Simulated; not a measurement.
All-electron card of LuPt3

```
Lu Pt
1.0
     4.02700    0.00000    0.00000
     0.00000    4.02700    0.00000
     0.00000    0.00000    4.02700
Lu Pt
1 3
Direct
  0.00000 0.00000 0.00000
  0.00000 0.50000 0.50000
  0.50000 0.00000 0.50000
  0.50000 0.50000 0.00000
```

Atoms are numbered in the order listed.

The cell comes from COD entry 1523563, which wasn't checked; take it as a given geometry.

Spin polarisation is left out, and whether a magnetic state lies lower isn't shown here.

Spin–orbit coupling is left out, though it moves levels of the heavy atoms by tenths of an eV or more.

Methods: DFT, PBE, all-electron LAPW, scalar-relativistic; DFT, PBE, PAW with the program's default frozen-core files, scalar-relativistic.

For LAPW: a Γ-centred 8×8×8 k mesh, Fermi–Dirac smearing of 0.03 eV, basis error target 1 meV/atom, no spin polarisation. PAW takes a cutoff of 420 eV at this cell. The runs share mesh, smearing and spin set-up. Values come from LAPW unless marked.

```json
{"Pressure at this cell": "87.8 kbar", "Band gap": "none: with an odd electron count and no spin polarisation the bands can't all be full, a metal in this set-up (spin order or a larger cell could open a gap)", "Density of states at the Fermi level (0.2 eV bin)": "3.11 states/eV per cell", "Löwdin charges (with 0.38 e of the cell spilling out of the atomic basis, so their sizes and signs hang on that basis)": "Lu1 -0.31, Pt2 0.23 e", "Bader charges (from the PAW run)": "Lu1 +1.66, Pt2 -0.55 e", "Volume per atom": "16.33 Å³"}
```

Timing: of two timed runs behind this (inputs of 4 atoms), the shorter took 16 s of wall time and the longer 42 s, on one thread (processor not recorded). The program was a development build.
